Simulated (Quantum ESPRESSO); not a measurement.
**TiSe2 under changes of volume**

One of the cells (21.671 Å³/atom); the others are scaled copies at fixed shape and fractional positions:

```xyz
3
Lattice="3.5360 0.0000 0.0000 -1.7680 3.0623 0.0000 0.0000 0.0000 6.0040" Properties=species:S:1:pos:R:3 pbc="T T T"
Se    1.7680    1.0208    4.4718
Se    0.0000    2.0415    1.5322
Ti    0.0000    0.0000    0.0000
```

```yaml
Program: Quantum ESPRESSO 7.5
Functional: PBE
Potentials_or_basis: unnamed-code NC SR PBE
Cutoff: 1170 eV
Density_cutoff: 4680 eV
k_mesh: 9 × 9 × 5
Occupations: fermi-dirac, width 0.05 eV
Spin: no spin polarisation
```

| volume (Å³/atom) | energy over the lowest point (meV/atom) | pressure (GPa) | largest force (eV/Å) |
| --- | --- | --- | --- |
| 20.371 | 35.99 | 7.4 | 0.740 |
| 20.804 | 19.02 | 5.2 | 0.500 |
| 21.237 | 7.72 | 3.2 | 0.277 |
| 21.671 | 1.55 | 1.4 | 0.069 |
| 22.104 | 0.00 | -0.2 | 0.125 |
| 22.538 | ? | ? | ? |
| 22.971 | 9.00 | -3.0 | 0.472 |

What does the run at 22.538 Å³/atom give?

Energy over the lowest point 2.62 meV/atom; pressure -1.7 GPa; largest force 0.305 eV/Å.

Worked out: A Birch-Murnaghan fit of order 3 (a polynomial in V^(-2/3)) to the other rows has its minimum at 22.04 Å³/atom with B0 = V·E''(V) = 79 GPa and B' = 4.3 at fixed shape and positions, which overstates the stiffness. It gives 2.63 meV/atom at 22.538 Å³/atom, against the run's 2.62, and -dE/dV = -1.7 GPa, against -1.7.

Energies are extrapolated to zero smearing.

Caveats: this functional lacks dispersion, which binds the layers, so the pressure and a relaxed spacing across them are unreliable.

Cost: 7 timed runs behind this (PBE single point; inputs of 3 atoms) took 2.2 to 3.1 min of wall time each (median 2.5 min), on one thread of Arm Neoverse V1. Launch command: `OMP_NUM_THREADS=1 pw.x -in pw.in > pw.out`. The hosts were shared with other jobs, which can slow a run.
